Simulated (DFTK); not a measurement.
# SiRu (Pm-3m) in DFTK: single point with PBEsol+U

Aim: the single point of SiRu with PBEsol+U.

Everything below comes from runs of DFTK 0.8.2. Logs are shortened: lines on timing, memory, paths and dates and some standing lists are left out, and cuts for length are marked.

## (1) The crystal as given

Symmetry: Pm-3m, No. 221, cubic system. The conventional cell has a = 2.916 Å, b = 2.916 Å, c = 2.916 Å, α = 90.00°, β = 90.00°, γ = 90.00°. Around Ru (site symmetry m-3m) lie 8 Si at 2.53 Å. Around Si (site symmetry m-3m) lie 8 Ru at 2.53 Å.

The cell comes from a database or a generator and needn't be the stable form of this composition.

## (2) Single point, PBEsol+U

run.jl

```julia
using DFTK
using PseudoPotentialData
using Unitful, UnitfulAtomic
using LinearAlgebra, Printf
include("save.jl")
disable_threading()

# lattice vectors are the columns
lattice = austrip(1u"Å") * [    2.91612407            0.0            0.0;
                      0.0     2.91612407            0.0;
                      0.0            0.0     2.91612407]
symbols   = [:Ru, :Si]
positions = [[0.0, 0.0, 0.0],
             [0.5, 0.5, 0.5]]
pseudopotentials = Dict(:Ru => "Ru.upf", :Si => "Si.upf")
elements = Dict(s => ElementPsp(s, pseudopotentials; rcut=10.0) for s in unique(symbols))
atoms    = [elements[s] for s in symbols]

build_model(lattice, positions; symmetries=false) =
    model_DFT(lattice, atoms, positions;
              functionals=PBEsol(),
              temperature=austrip(0.1u"eV"),
              smearing=Smearing.FermiDirac(),
              extra_terms=[Hubbard(OrbitalManifold(:Ru, "4D") => 3.0u"eV")],
              symmetries)
Ecut  = 30.0  # hartree
kgrid = [8, 8, 8]
tol   = 1e-6
to_GPa = ustrip(uconvert(u"GPa", 1u"hartree/bohr^3"))

model = build_model(lattice, positions)
basis = PlaneWaveBasis(model; Ecut, kgrid)
display(basis)
hubbard_n = DFTK.guess_hubbard_n(basis)
hubbard_n[1][1, 1, 1] = ComplexF64[0.349 -0.058 -0.019 -0.013 -0.025; -0.058 0.325 -0.003 -0.089 -0.006; -0.019 -0.003 0.519 0.177 -0.085; -0.013 -0.089 0.177 0.635 -0.334; -0.025 -0.006 -0.085 -0.334 0.314]
scfres = self_consistent_field(basis;
                               tol,
                               nbandsalg=AdaptiveBands(model; n_bands_converge=15),
                               hubbard_n,
                               miniter=2)
display(scfres.energies)
@printf "Fermi level: %.6f eV\n" ustrip(auconvert(u"eV", something(scfres.εF, NaN)))
forces = compute_forces_cart(scfres)
println("Forces (eV/Å)")
for (s, f) in zip(symbols, forces)
    @printf "%-3s %12.6f %12.6f %12.6f\n" s ustrip.(auconvert.(u"eV/Å", f))...
end
stress = compute_stresses_cart(scfres)
println("Stress (GPa)")
display(round.(stress * to_GPa; digits=4))
println("Levels at the first k-point (eV): ", round.(ustrip.(auconvert.(u"eV", scfres.eigenvalues[1])); digits=4))
save_scf!(scfres; forces, stress)
```

Potentials or basis: SPMS 1.0 (PBE).

Run with:

```sh
julia --threads=1 run.jl  # save.jl only writes the numbers to a file and isn't shown; printed stress counts tension as positive; times include loading and compiling
```

Log:

```text
PlaneWaveBasis discretization:

    Ecut                 : 30.0 Ha
    fft_size             : (30, 30, 30), 27000 total points
    kgrid                : MonkhorstPack([8, 8, 8])
    num.   red. kpoints  : 512
    num. irred. kpoints  : 512

    Discretized Model(gga_x_pbe_sol+gga_c_pbe_sol, 3D):
        lattice (in Bohr)    : [5.51068   , 0         , 0         ]
                               [0         , 5.51068   , 0         ]
                               [0         , 0         , 5.51068   ]
        unit cell volume     : 167.35 Bohr³

        atoms                : RuSi
        atom potentials      : ElementPsp(:Ru, "Ru.upf")
                               ElementPsp(:Si, "Si.upf")

        num. electrons       : 20
        spin polarization    : none
        temperature          : 0.0036749 Ha
        smearing             : DFTK.Smearing.FermiDirac()

        terms                : Kinetic()
                               AtomicLocal()
                               AtomicNonlocal()
                               Ewald(nothing)
                               PspCorrection()
                               Hartree()
                               Xc(gga_x_pbe_sol, gga_c_pbe_sol)
                               Hubbard{Float64}(OrbitalManifold[OrbitalManifold(Ru, "4D")], [0.11024796652655577])
                               Entropy()
n     Energy            log10(ΔE)   log10(Δρ)   Diag   Δtime
---   ---------------   ---------   ---------   ----   ------
  1   -104.7703263888                   -0.63    4.6    37.8s
  2   -104.8781870620       -0.97       -1.17    1.4    21.1s
  3   -104.8794705273       -2.89       -1.51    2.4    27.3s
  4   -104.8799711060       -3.30       -2.10    1.2    19.8s
  5   -104.8800253735       -4.27       -2.60    1.6    19.6s
  6   -104.8800383716       -4.89       -3.21    2.1    24.4s
  7   -104.8800387301       -6.45       -3.76    2.2    25.5s
  8   -104.8800387285   +   -8.77       -4.02    2.3    25.6s
  9   -104.8800387449       -7.78       -5.03    1.2    19.1s
 10   -104.8800387450       -9.86       -5.23    3.4    32.9s
 11   -104.8800387451      -10.21       -5.75    1.1    22.4s
 12   -104.8800387451      -11.30       -6.27    2.0    29.4s
Energy breakdown (in Ha):
    Kinetic             32.9505857
    AtomicLocal         -72.6904114
    AtomicNonlocal      7.7660475
    Ewald               -79.3362506
    PspCorrection       3.8782859
    Hartree             20.8875143
    Xc                  -18.4310523
    Hubbard             0.0954642
    Entropy             -0.0002221

    total               -104.880038745111
Fermi level: 14.345791 eV
Forces (eV/Å)
Ru      0.000000     0.000000    -0.000000
Si     -0.000000    -0.000000     0.000000
Stress (GPa)
3×3 StaticArraysCore.SMatrix{3, 3, Float64, 9} with indices SOneTo(3)×SOneTo(3):
 3.9108   0.0      0.0001
 0.0      3.9107  -0.0
 0.0001  -0.0      3.9108
Levels at the first k-point (eV): [-57.8816, -27.9484, -27.9484, -27.9484, 1.1172, 8.8682, 8.8682, 12.8533, 12.8533, 12.8533, 16.9857, 16.9857, 16.9857, 23.811, 23.811, 25.8939, 33.4768, 33.5682]
```

Run time: 13 min. Hardware: 1 thread of Intel Xeon Platinum 8488C (Sapphire Rapids), shared host; peak memory 4 GiB.

Results:

| Property | Result |
| --- | --- |
| Free energy | -2853.9312 eV |
| Pressure | -3.9 GPa |
| Band gap on the k mesh | none (metal or under the smearing width) |

Levels at points of the mesh, in eV from the Fermi level:
```
              k point  band 7  band 8  band 9  band 10  band 11  band 12  band 13  band 14
   (0.00, 0.00, 0.00)   -5.48   -1.49   -1.49    -1.49     2.64     2.64     2.64     9.47
  (-0.50, 0.00, 0.00)   -4.45   -3.91   -3.91    -1.14     1.10     5.42     8.83     8.83
  (0.00, -0.50, 0.00)   -4.45   -3.91   -3.91    -1.14     1.10     5.42     8.83     8.83
 (-0.50, -0.50, 0.00)   -4.27   -4.27   -3.14    -3.14     0.53     3.16     4.57     5.95
  (0.00, 0.00, -0.50)   -4.45   -3.91   -3.91    -1.14     1.10     5.42     8.83     8.83
 (-0.50, 0.00, -0.50)   -4.27   -4.27   -3.14    -3.14     0.53     3.16     4.57     5.95
 (0.00, -0.50, -0.50)   -4.27   -4.27   -3.14    -3.14     0.53     3.16     4.57     5.95
(-0.50, -0.50, -0.50)   -7.63   -3.27    0.64     0.64     2.85     2.85     2.85     6.35
```

Eigenvalues of the final occupation matrices:
| site | spin | trace | eigenvalues |
| --- | --- | --- | --- |
| atom 1 Ru | 1 | 3.84 | 0.69 0.69 0.82 0.82 0.82 |

Caveat: the Hubbard orbitals reach further out than in other programs, which can move energies by up to some tens of meV an atom; the potentials were made for another functional, which shifts forces and pressure; U without spin polarisation on a metal has little footing; the U is typed as a test and isn't derived for this compound.

## (3) The reference run

An earlier run on the cell as given: functional PBE; potentials or basis dojo.nc.sr.pbe.v0_4_1.standard.upf (PBE); cutoff 1143 eV; k mesh 9 × 9 × 9; occupations fermi-dirac, width 0.05 eV; no spin polarisation.

* Pressure: 6.0 GPa
* Band gap on the k mesh: none (metal or under the smearing width)
